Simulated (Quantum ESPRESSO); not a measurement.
# MoS2 (P-3m1) in Quantum ESPRESSO: notebook, part 4 of 4

Quantum ESPRESSO 7.5.

## Step 6: Band structure, LDA

Input file pw.in:

```
&CONTROL
  calculation = 'scf'
  prefix = 'pwscf'
  outdir = './tmp'
  pseudo_dir = './pseudo'
  tprnfor = .true.
  tstress = .true.
  disk_io = 'low'
/
&SYSTEM
  ibrav = 0
  nat = 3
  ntyp = 2
  ecutwfc = 80
  nbnd = 20
  occupations = 'smearing'
  smearing = 'fd'
  degauss = 0.00367493
/
&ELECTRONS
  conv_thr = 6d-10
  electron_maxstep = 120
  mixing_beta = 0.5
/
ATOMIC_SPECIES
Mo    95.9500 Mo.upf
S     32.0600 S.upf
CELL_PARAMETERS angstrom
   3.2274645616    0.0000000000    0.0000000000
  -1.6137322808    2.7950663001    0.0000000000
   0.0000000000    0.0000000000    6.3124734200
ATOMIC_POSITIONS angstrom
Mo     0.0000000000    0.0000000000    3.1562367100
S      1.6137322810    0.9316887666    4.7007769989
S     -0.0000000002    1.8633775335    1.6116964211
K_POINTS automatic
9 9 4 0 0 0
```

Input file bands.in:

```
&CONTROL
  calculation = 'bands'
  prefix = 'pwscf'
  outdir = './tmp'
  pseudo_dir = './pseudo'
  disk_io = 'low'
  verbosity = 'high'
/
&SYSTEM
  ibrav = 0
  nat = 3
  ntyp = 2
  ecutwfc = 80
  nbnd = 20
  occupations = 'smearing'
  smearing = 'fd'
  degauss = 0.00367493
/
&ELECTRONS
  conv_thr = 1d-08
  electron_maxstep = 120
  mixing_beta = 0.5
  diago_full_acc = .true.
/
ATOMIC_SPECIES
Mo    95.9500 Mo.upf
S     32.0600 S.upf
CELL_PARAMETERS angstrom
   3.2274645616    0.0000000000    0.0000000000
  -1.6137322808    2.7950663001    0.0000000000
   0.0000000000    0.0000000000    6.3124734200
ATOMIC_POSITIONS angstrom
Mo     0.0000000000    0.0000000000    3.1562367100
S      1.6137322810    0.9316887666    4.7007769989
S     -0.0000000002    1.8633775335    1.6116964211
K_POINTS crystal
60
 0.0000000000  0.0000000000  0.0000000000 1
 0.0625000000  0.0000000000  0.0000000000 1
 0.1250000000  0.0000000000  0.0000000000 1
 0.1875000000  0.0000000000  0.0000000000 1
 0.2500000000  0.0000000000  0.0000000000 1
 0.3125000000  0.0000000000  0.0000000000 1
 0.3750000000  0.0000000000  0.0000000000 1
 0.4375000000  0.0000000000  0.0000000000 1
 0.5000000000  0.0000000000  0.0000000000 1
 0.4583333333  0.0833333333  0.0000000000 1
 0.4166666667  0.1666666667  0.0000000000 1
 0.3750000000  0.2500000000  0.0000000000 1
 0.3333333333  0.3333333333  0.0000000000 1
 0.3000000000  0.3000000000  0.0000000000 1
 0.2666666667  0.2666666667  0.0000000000 1
 0.2333333333  0.2333333333  0.0000000000 1
 0.2000000000  0.2000000000  0.0000000000 1
 0.1666666667  0.1666666667  0.0000000000 1
 0.1333333333  0.1333333333  0.0000000000 1
 0.1000000000  0.1000000000  0.0000000000 1
 0.0666666667  0.0666666667  0.0000000000 1
 0.0333333333  0.0333333333  0.0000000000 1
 0.0000000000  0.0000000000  0.0000000000 1
 0.0000000000  0.0000000000  0.1666666667 1
 0.0000000000  0.0000000000  0.3333333333 1
 0.0000000000  0.0000000000  0.5000000000 1
 0.0555555556  0.0000000000  0.5000000000 1
 0.1111111111  0.0000000000  0.5000000000 1
 0.1666666667  0.0000000000  0.5000000000 1
 0.2222222222  0.0000000000  0.5000000000 1
 0.2777777778  0.0000000000  0.5000000000 1
 0.3333333333  0.0000000000  0.5000000000 1
 0.3888888889  0.0000000000  0.5000000000 1
 0.4444444444  0.0000000000  0.5000000000 1
 0.5000000000  0.0000000000  0.5000000000 1
 0.4666666667  0.0666666667  0.5000000000 1
 0.4333333333  0.1333333333  0.5000000000 1
 0.4000000000  0.2000000000  0.5000000000 1
 0.3666666667  0.2666666667  0.5000000000 1
 0.3333333333  0.3333333333  0.5000000000 1
 0.3030303030  0.3030303030  0.5000000000 1
 0.2727272727  0.2727272727  0.5000000000 1
 0.2424242424  0.2424242424  0.5000000000 1
 0.2121212121  0.2121212121  0.5000000000 1
 0.1818181818  0.1818181818  0.5000000000 1
 0.1515151515  0.1515151515  0.5000000000 1
 0.1212121212  0.1212121212  0.5000000000 1
 0.0909090909  0.0909090909  0.5000000000 1
 0.0606060606  0.0606060606  0.5000000000 1
 0.0303030303  0.0303030303  0.5000000000 1
 0.0000000000  0.0000000000  0.5000000000 1
 0.5000000000  0.0000000000  0.5000000000 1
 0.5000000000  0.0000000000  0.3333333333 1
 0.5000000000  0.0000000000  0.1666666667 1
 0.5000000000  0.0000000000  0.0000000000 1
 0.3333333333  0.3333333333  0.0000000000 1
 0.3333333333  0.3333333333  0.1250000000 1
 0.3333333333  0.3333333333  0.2500000000 1
 0.3333333333  0.3333333333  0.3750000000 1
 0.3333333333  0.3333333333  0.5000000000 1
```

Potentials or basis: PseudoDojo 0.4.1 SR LDA standard.

Command:

```bash
> OMP_NUM_THREADS=1 pw.x -in pw.in > pw.out
> OMP_NUM_THREADS=1 pw.x -in bands.in > bands.out
```

pw.out:

```text
This program is part of the open-source Quantum ESPRESSO suite
     for quantum simulation of materials; please cite
         "P. Giannozzi et al., J. Phys.:Condens. Matter 21 395502 (2009);
         "P. Giannozzi et al., J. Phys.:Condens. Matter 29 465901 (2017);
         "P. Giannozzi et al., J. Chem. Phys. 152 154105 (2020);
     in publications or presentations arising from this work. More details at

     Message from routine setup:
     using ibrav=0 with symmetry is DISCOURAGED, use correct ibrav instead

     G-vector sticks info
     --------------------
     sticks:   dense  smooth     PW     G-vecs:    dense   smooth      PW
     Sum         823     823    241                37189    37189    5917

     Using Slab Decomposition

     bravais-lattice index     =            0
     lattice parameter (alat)  =       6.0990  a.u.
     unit-cell volume          =     384.2818 (a.u.)^3
     number of atoms/cell      =            3
     number of atomic types    =            2
     number of electrons       =        26.00
     number of Kohn-Sham states=           20
     kinetic-energy cutoff     =      80.0000  Ry
     charge density cutoff     =     320.0000  Ry
     scf convergence threshold =      6.0E-10
     mixing beta               =       0.5000
     number of iterations used =            8  plain     mixing
     Exchange-correlation= SLA  PW   NOGX NOGC
                           (   1   4   0   0   0   0   0)

     celldm(1)=   6.099024  celldm(2)=   0.000000  celldm(3)=   0.000000
     celldm(4)=   0.000000  celldm(5)=   0.000000  celldm(6)=   0.000000

     crystal axes: (cart. coord. in units of alat)
               a(1) = (   1.000000   0.000000   0.000000 )
               a(2) = (  -0.500000   0.866025   0.000000 )
               a(3) = (   0.000000   0.000000   1.955861 )

     reciprocal axes: (cart. coord. in units 2 pi/alat)
               b(1) = (  1.000000  0.577350 -0.000000 )
               b(2) = (  0.000000  1.154701  0.000000 )
               b(3) = (  0.000000 -0.000000  0.511284 )

     PseudoPot. # 1 for Mo read from file:
     Mo.upf
     Pseudo is Norm-conserving + core correction, Zval = 14.0
     Generated using ONCVPSP code by D. R. Hamann
     Using radial grid of 1602 points,  6 beta functions with:
                l(1) =   0
                l(2) =   0
                l(3) =   1
                l(4) =   1
                l(5) =   2
                l(6) =   2

     PseudoPot. # 2 for S  read from file:
     S.upf
     Pseudo is Norm-conserving + core correction, Zval =  6.0
     Generated using ONCVPSP code by D. R. Hamann
     Using radial grid of 1132 points,  6 beta functions with:
                l(1) =   0
                l(2) =   0
                l(3) =   1
                l(4) =   1
                l(5) =   2
                l(6) =   2

     atomic species   valence    mass     pseudopotential
     Mo               14.00    95.95000     Mo( 1.00)
     S                 6.00    32.06000     S ( 1.00)

     12 Sym. Ops., with inversion, found

   Cartesian axes

     site n.     atom                  positions (alat units)
         1        Mo     tau(   1) = (   0.0000000   0.0000000   0.9779307  )
         2        S      tau(   2) = (   0.5000000   0.2886751   1.4564922  )
         3        S      tau(   3) = (  -0.0000000   0.5773503   0.4993692  )

     number of k points=    43  Fermi-Dirac smearing, width (Ry)=  0.0037
                       cart. coord. in units 2pi/alat
        k(    1) = (   0.0000000   0.0000000   0.0000000), wk =   0.0061728
        k(    2) = (   0.0000000   0.0000000   0.1278209), wk =   0.0123457
        k(    3) = (   0.0000000   0.0000000  -0.2556418), wk =   0.0061728
        k(    4) = (   0.0000000   0.1283001   0.0000000), wk =   0.0370370
        k(    5) = (   0.0000000   0.1283001   0.1278209), wk =   0.0370370
        k(    6) = (   0.0000000   0.1283001  -0.2556418), wk =   0.0370370
[... 35 lines left out ...]
        k(   42) = (  -0.1111111   0.4490502  -0.1278209), wk =   0.0740741
        k(   43) = (  -0.2222222   0.5132002  -0.1278209), wk =   0.0740741

     Dense  grid:    37189 G-vectors     FFT dimensions: (  36,  36,  72)

     Initial potential from superposition of free atoms

     starting charge      25.9988, renormalised to      26.0000
     Starting wfcs are   18 randomized atomic wfcs +    2 random wfcs

     Self-consistent Calculation

     iteration #  1     ecut=    80.00 Ry     beta= 0.50
     Davidson diagonalization with overlap
     ethr =  1.00E-02,  avg # of iterations =  5.0

     total energy              =    -184.89474534 Ry
     estimated scf accuracy    <       0.50983257 Ry

     iteration #  2     ecut=    80.00 Ry     beta= 0.50
     Davidson diagonalization with overlap
     ethr =  1.96E-03,  avg # of iterations =  2.0

     total energy              =    -184.71857960 Ry
     estimated scf accuracy    <       2.91753750 Ry

     iteration #  3     ecut=    80.00 Ry     beta= 0.50
     Davidson diagonalization with overlap
     ethr =  1.96E-03,  avg # of iterations =  2.0

     total energy              =    -185.11914502 Ry
     estimated scf accuracy    <       0.05640028 Ry

     iteration #  4     ecut=    80.00 Ry     beta= 0.50
     Davidson diagonalization with overlap
     ethr =  2.17E-04,  avg # of iterations =  2.2

     total energy              =    -185.12262988 Ry
     estimated scf accuracy    <       0.00345041 Ry

     iteration #  5     ecut=    80.00 Ry     beta= 0.50
     Davidson diagonalization with overlap
     ethr =  1.33E-05,  avg # of iterations =  5.3
[... 15 lines left out ...]
     total energy              =    -185.12339978 Ry
     estimated scf accuracy    <       0.00000019 Ry

     iteration #  8     ecut=    80.00 Ry     beta= 0.50
     Davidson diagonalization with overlap
     ethr =  7.21E-10,  avg # of iterations =  3.6

     total energy              =    -185.12339979 Ry
     estimated scf accuracy    <       0.00000039 Ry

     iteration #  9     ecut=    80.00 Ry     beta= 0.50
     Davidson diagonalization with overlap
     ethr =  7.21E-10,  avg # of iterations =  1.9

     total energy              =    -185.12339986 Ry
     estimated scf accuracy    <       0.00000004 Ry

     iteration # 10     ecut=    80.00 Ry     beta= 0.50
     Davidson diagonalization with overlap
     ethr =  1.60E-10,  avg # of iterations =  1.0

     End of self-consistent calculation

          k = 0.0000 0.0000 0.0000 (  4623 PWs)   bands (ev):

   -51.6766 -25.7695 -25.7293 -25.7293  -4.8203  -3.3544   3.2743   5.9297
     5.9297   8.1661   8.8633   8.9989   8.9989   9.6737   9.6737  13.1563
    13.1563  15.9285  15.9500  20.0049

          k = 0.0000 0.0000 0.1278 (  4648 PWs)   bands (ev):

   -51.6766 -25.7696 -25.7293 -25.7293  -4.7371  -3.4967   3.6202   5.9343
     5.9343   7.1312   8.9957   8.9957   9.5689   9.6390   9.6390  13.2360
    13.2360  15.8240  16.6561  19.3707

          k = 0.0000 0.0000-0.2556 (  4606 PWs)   bands (ev):

   -51.6766 -25.7696 -25.7293 -25.7293  -4.6333  -3.6572   4.0847   5.9389
     5.9389   6.3445   8.9925   8.9925   9.6053   9.6053   9.9019  13.3164
    13.3164  15.9212  17.4378  18.6516

          k = 0.0000 0.1283 0.0000 (  4637 PWs)   bands (ev):

   -51.6729 -25.7687 -25.7618 -25.7383  -4.6344  -3.3158   3.5128   5.5197
     6.0313   7.9029   8.4263   8.4543   8.8694   9.9378  10.2155  12.7233
    13.0903  16.5410  16.8245  18.9195

          k = 0.0000 0.1283 0.1278 (  4658 PWs)   bands (ev):

   -51.6729 -25.7687 -25.7618 -25.7383  -4.5512  -3.4498   3.8496   5.4050
     6.0414   7.5130   8.0208   8.3980   9.2411  10.1837  10.2356  12.6577
    13.2228  16.5622  17.3207  19.0823
[... 189 lines left out ...]
   -51.6729 -25.7687 -25.7618 -25.7383  -4.5540  -3.4449   3.8240   5.4415
     6.0281   7.5278   7.9435   8.4275   9.2864  10.2335  10.2344  12.7478
    13.0557  16.5430  17.3468  18.6507

          k = 0.0000 0.2566-0.1278 (  4656 PWs)   bands (ev):

   -51.6635 -25.8670 -25.7610 -25.7423  -4.0686  -3.2884   4.1314   5.1360
     6.0684   6.1506   7.9345   7.9826   8.8036  10.6913  10.7717  12.3326
    12.9999  17.1054  17.3245  18.2265

          k = 0.0000 0.3849-0.1278 (  4644 PWs)   bands (ev):

   -51.6528 -25.9769 -25.7867 -25.7200  -3.5369  -2.9740   4.0181   4.5187
     5.6296   6.0314   7.6918   8.0704   8.1325  10.7958  11.3058  12.8247
    13.2013  15.8359  16.3914  19.1235

          k = 0.0000 0.5132-0.1278 (  4637 PWs)   bands (ev):

   -51.6457 -26.0476 -25.8034 -25.7054  -3.2925  -2.5577   3.2580   4.5242
     5.5686   5.8675   7.2896   8.0542   8.2727  10.8675  11.6738  13.3815
    13.5774  15.1440  15.9998  17.8485

          k =-0.1111 0.3208-0.1278 (  4645 PWs)   bands (ev):

   -51.6563 -25.9297 -25.7903 -25.7273  -3.6601  -3.1542   4.2503   5.0857
     5.3381   6.1730   7.0606   8.0000   8.9451  10.4402  11.2138  12.3073
    13.2524  16.8874  17.5915  18.6397

          k =-0.1111 0.4491-0.1278 (  4643 PWs)   bands (ev):

   -51.6474 -26.0124 -25.8190 -25.7089  -3.2790  -2.7555   3.7860   4.3723
     5.6885   5.9169   7.0157   7.4166   8.9456  10.7424  11.5178  12.5402
    13.6422  15.9653  16.8391  18.4088

          k =-0.2222 0.5132-0.1278 (  4637 PWs)   bands (ev):

   -51.6427 -26.0067 -25.8848 -25.6992  -2.9656  -2.6359   3.8614   4.4432
     5.4768   5.8980   6.1070   6.9104   9.6897  10.7201  11.2452  12.4531
    13.7940  16.5051  17.4580  17.8352

     the Fermi energy is     9.9514 ev

!    total energy              =    -185.12339986 Ry
     estimated scf accuracy    <          3.1E-10 Ry
     smearing contrib. (-TS)   =      -0.00064732 Ry
     internal energy E=F+TS    =    -185.12275254 Ry

     The total energy is F=E-TS. E is the sum of the following terms:
     one-electron contribution =     -95.63955816 Ry
     hartree contribution      =      57.83976918 Ry
     xc contribution           =     -33.15888624 Ry
     ewald contribution        =    -114.16407733 Ry

     convergence has been achieved in  10 iterations

     Forces acting on atoms (cartesian axes, Ry/au):

     atom    1 type  1   force =     0.00000000    0.00000000    0.00000000
     atom    2 type  2   force =     0.00000000    0.00000000   -0.00565243
     atom    3 type  2   force =    -0.00000000   -0.00000000    0.00565243

     Total force =     0.007994     Total SCF correction =     0.000016

     Computing stress (Cartesian axis) and pressure

          total   stress  (Ry/bohr**3)                   (kbar)     P=      -59.09
  -0.00047599   0.00000000   0.00000000          -70.02        0.00        0.00
   0.00000000  -0.00047599   0.00000000            0.00      -70.02        0.00
   0.00000000   0.00000000  -0.00025313            0.00        0.00      -37.24

=------------------------------------------------------------------------------=
   JOB DONE.
=------------------------------------------------------------------------------=
```

It took 2.3 min on 1 thread of Arm Neoverse V1, shared host; peak memory 0.13 GiB.

Results:

```yaml
Free_energy: -2518.7322 eV
Pressure: -5.9 GPa
Largest_force: 0.145 eV/Å
Band_gap_on_the_k_mesh: none (metal or under the smearing width)
```

Forces on the atoms (eV/Å):
```
Mo   0.000  0.000  0.000
S    0.000  0.000 -0.145
S    0.000  0.000  0.145
```

Levels at the corners of the path, in eV from the Fermi level:
| point | band 11 | band 12 | band 13 | band 14 | band 15 | band 16 |
| --- | --- | --- | --- | --- | --- | --- |
| Γ | -1.09 | -0.95 | -0.95 | -0.28 | -0.28 | 3.20 |
| M | -3.15 | -1.73 | -1.70 | 0.94 | 1.70 | 3.64 |
| K | -3.83 | -3.41 | 0.62 | 0.83 | 0.83 | 2.83 |
| Γ | -1.09 | -0.95 | -0.95 | -0.28 | -0.28 | 3.20 |
| A | -0.96 | -0.96 | -0.35 | -0.35 | -0.05 | 3.37 |
| L | -2.34 | -2.10 | -1.58 | 0.94 | 1.71 | 3.31 |
| H | -3.77 | -3.77 | 0.36 | 0.36 | 0.62 | 3.60 |
| A | -0.96 | -0.96 | -0.35 | -0.35 | -0.05 | 3.37 |
| L | -2.34 | -2.10 | -1.58 | 0.94 | 1.71 | 3.31 |
| M | -3.15 | -1.73 | -1.70 | 0.94 | 1.70 | 3.64 |
| K | -3.83 | -3.41 | 0.62 | 0.83 | 0.83 | 2.83 |
| H | -3.77 | -3.77 | 0.36 | 0.36 | 0.62 | 3.60 |

## Step 7: The runs side by side

| level | potentials or basis | spin | cutoff (eV) | SCF threshold | form of the LDA correlation | gap on the mesh (eV) | pressure (GPa) | largest force (eV/Å) |
| --- | --- | --- | --- | --- | --- | --- | --- | --- |
| PBE | PseudoDojo 0.4 FR PBE standard | SOC, no magnetisation | 1088 | 6e-10 Ry | - | none | 1.3 | 0.30 |
| PBEsol | PseudoDojo 0.4.1 SR PBEsol standard | off | 1088 | 6e-10 Ry | - | none | -3.4 | 0.03 |
| r2SCAN | SG15 PBE 1.2 | off | 952 | 1e-08 Ry | - | none | - | - |
| PBE | PseudoDojo 0.4.1 SR PBE standard | off | 1088 | 6e-10 Ry | - | none | 1.1 | 0.29 |
| LDA | PseudoDojo 0.4.1 SR LDA standard | off | 1088 | 6e-10 Ry | PW92 | none | -5.9 | 0.15 |

Alike in all rows: task band structure; cell as given; k mesh 9 × 9 × 4; smearing fermi-dirac 0.05 eV.

Caveats: this functional lacks dispersion, which binds the layers, so the pressure and a relaxed spacing across them are unreliable (some runs); the potentials were made for another functional, which shifts forces and pressure (some runs); some levels on the path didn't converge (some runs); with symmetry on, this program's meta-GGA energies come out too high by up to tenths of an eV an atom and by a volume-dependent amount, so energies, forces, stress and fitted or relaxed cells aren't listed (some runs).

Total energies depend on the potentials used, so only differences within one code and one set of settings carry meaning.
